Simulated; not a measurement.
Relaxed bulk GaSb:

```yaml
crystal:
  lattice:
    - [4.37980, 0.00000, 0.00000]
    - [-2.18990, 3.79302, 0.00000]
    - [0.00000, 0.00000, 7.21620]
  atoms:
    - { symbol: Ga, position: [0.66667, 0.33333, 0.50035] }
    - { symbol: Ga, position: [0.33333, 0.66667, 0.00035] }
    - { symbol: Sb, position: [0.66667, 0.33333, 0.87455] }
    - { symbol: Sb, position: [0.33333, 0.66667, 0.37455] }
```

Miller indices refer to the conventional cell of P6_3mc (No. 186), a = 4.380 Å, b = 4.380 Å, c = 7.216 Å, α = 90.00°, β = 90.00°, γ = 120.00°.

The calculation used DFT PBE, scalar-relativistic, plane waves, PAW. Cutoff 420 eV, Gaussian smearing of 0.10 eV, no spin polarisation. A dipole correction acts along the normal.

A relaxed slab with low-index faces, about a nanometre thick, has these properties:

- Surface energy (mean of both faces): 0.80 J/m²
- Work function: 3.67 eV (top), 5.34 eV (bottom)
- Dipole of the slab along +c, per cell: 0.15 e·Å

(1) Which low-index plane was cut, and which atoms end it?

Spin-orbit coupling is left out, which matters for the bands of heavy elements.

Results:

(1) The (001) plane, with Ga in the top plane and Sb in the bottom one as cut, before relaxation. The planes from bottom to top: Sb, Ga, Sb, Ga, Sb, Ga, Sb, Ga.

The reference crystal is the wurtzite form of GaSb, which isn't its usual structure.

Wall time of the runs, where recorded: PBE single point (2 runs, 4 to 8 atoms), 12 to 63 s each on one thread of Intel Xeon at 2.7 GHz; PBE cell relaxation (4 atoms), 2 min on one thread of Intel Xeon Platinum 8488C (Sapphire Rapids); PBE relaxation (8 atoms), 4.3 min on one thread of Intel Xeon at 2.7 GHz. This isn't a like-for-like benchmark. The hosts were shared with other jobs. The program was a development build.
